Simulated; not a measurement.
## Mn₃Pt: levels along high-symmetry lines

```
CELL_PARAMETERS angstrom
3.83300 0.00000 0.00000
0.00000 3.83300 0.00000
0.00000 0.00000 3.83300
ATOMIC_POSITIONS crystal
Mn 0.00000 0.50000 0.50000
Mn 0.50000 0.00000 0.50000
Mn 0.50000 0.50000 0.00000
Pt 0.00000 0.00000 0.00000
```

Atoms are numbered in the order listed.

The cell is COD entry 1522202, as deposited and not checked against the literature; nothing was relaxed.

Runs of this kind can end on a higher state of the open shell or of the magnetic order, so this needn't be the ground state of the method.

No spin–orbit coupling, which matters for the heavy atoms here.

These are results of DFT, PBE, all-electron LAPW, scalar-relativistic, not measurements.

Sampling and basis: a Γ-centred 10×10×10 k mesh, Fermi–Dirac smearing of 0.05 eV, basis error target 1 meV/atom, spin-polarised from start moments Mn1 4, Mn2 4, Mn3 4 μB, ending with a cell moment of 9.80 μB.

Points in fractions of the reciprocal vectors of this cell: Γ (0, 0, 0), X (0, 0.5, 0), M (0.5, 0.5, 0), R (0.5, 0.5, 0.5). The path joins them by straight lines in the order Γ–X–M–Γ–R–X–R–M; legs that retrace an earlier one aren't tabulated. Energies are in eV from the Fermi level.

(1) List the spin-down levels at Γ between -8 and 6 eV.

(2) List the spin-down levels at R between -8 and 6 eV.

(3) List the spin-down levels at M between -8 and 6 eV.

(4) What is the band gap?

## Answers

(1) -4.92 (×2), -4.03 (×3), -2.72, 0.08 (×3), 1.53 (×2), 2.41 (×3), 2.51 (×3), 2.81 (×2), 3.26 (×3), 3.29.

(2) -4.87 (×3), -4.15, -2.72 (×2), -0.21 (×3), -0.04 (×3), 0.03, 0.84 (×3), 2.39 (×2), 2.65 (×3), 3.15 (×3), 5.89.

(3) -4.79, -4.69, -3.53 (×2), -3.09, -2.81 (×2), -2.37, -1.06, -0.66, -0.40, 0.10 (×2), 1.39 (×2), 1.60 (×2), 1.73, 1.74, 2.10, 3.29, 3.74, 4.07 (×2).

(4) none: bands cross the Fermi level, a metal.

Timing: the run behind this (4 atoms in its input) needed 4.1 min of wall time on one thread (processor not recorded). The program was a development build.
